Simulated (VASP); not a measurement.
Input of a VASP 6.6.1 run:

File INCAR:

```
SYSTEM = CdI2
ALGO = Normal
EDIFF = 1E-6
ENCUT = 520
GGA = PE
ISIF = 2
ISMEAR = 0
LASPH = .True.
LCHARG = .False.
LREAL = .False.
LWAVE = .False.
NBANDS = 20
NELM = 60
PREC = Accurate
SIGMA = 0.05
```

The input KPOINTS:

```
k-points
0
Gamma
  7 7 4
  0 0 0
```

The input POSCAR:

```
CdI2
1.0
    4.2440000000      0.0000000000      0.0000000000
   -2.1220000000      3.6754118137      0.0000000000
    0.0000000000      0.0000000000      6.8590000000
I Cd
2 1
Direct
    0.6666666667      0.3333333333      0.7508000000
    0.3333333333      0.6666666667      0.2492000000
    0.0000000000      0.0000000000      0.0000000000
```

Potentials or basis: VASP PAW PBE potentials, release 54 (I, Cd).

The run is started by

```sh
$ cat potpaw_PBE.54/I/POTCAR potpaw_PBE.54/Cd/POTCAR > POTCAR
$ mpirun -np 1 vasp_std > vasp.out
```

(1) What does it give for the band gap on the k mesh?

(2) Estimate the pressure.

Results:

(1) 2.41 eV, indirect (least direct gap 2.61 eV).

(2) 2.0 GPa.

Caveat: spin-orbit coupling is left out, which moves the levels of the heavy elements; an odd mesh through Γ misses points on the zone boundary, where band edges often lie; this functional lacks dispersion, which binds the layers, so the pressure and a relaxed spacing across them are unreliable.

Timing: the PBE single point behind this (3 atoms in its input) needed 72 s (wall time) on one MPI rank of Intel Xeon Platinum 8375C (Ice Lake). The host was shared with other jobs, which can slow a run.
